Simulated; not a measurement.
**TiPd$_{3}$: strain energy, fitted**

TiPd$_{3}$, Pm-3m, a = 3.867 Å. The structure is a COD entry; whether it is the stable form wasn't checked. The program: PBEsol, PAW, 420 eV, Γ-centred 14×14×14 mesh on 4 atoms, Gaussian smearing 0.10 eV; no spin polarisation. Series: biaxial strain in the a-b plane, c and atoms relaxed; x is the strain in per cent. y is the free energy over the unstrained cell, V0 = 14.459 Å³/atom.

| x (%) | y (meV/atom) |
| --- | --- |
| -4.5 | ? |
| -3.0 | 27.59 |
| -1.5 | 6.39 |
| 0.0 | 0.00 |
| 1.5 | 5.52 |
| 3.0 | 20.78 |
| 4.5 | 43.93 |

Task: Fit y = c2 x² + c3 x³ to the other rows, turn c2 into a modulus, and predict the missing energy.

Result: Least squares on the rows shown. y = 2.6987 x² − 0.11891 x³. In eV per unit strain² c2 is 26.99; M is the biaxial modulus (E = M V0 ε²): 26.99 × 160.2 / (14.459) = 299 GPa. At x = -4.5 the fit asked for gives 65.48 meV/atom. The run gave 66.74 meV/atom, so the fit is 1.26 meV/atom too low, 1.9 % of the span of the series, against an rms of 0.17 meV/atom on the fitted rows. The row lies outside the fitted range. With a term in x⁴ added, a fit to the same known rows predicts 66.95 meV/atom, so most of the miss is curvature that the known rows already hold.

Wall time of the runs with 4 atoms in the input, where recorded: PBEsol single point, 9.6 s; PBEsol cell relaxation (6 runs), 2 to 2.7 min each. They ran on one thread of Arm Neoverse V2. This isn't a like-for-like benchmark. The hosts were shared, and the program was a development build.
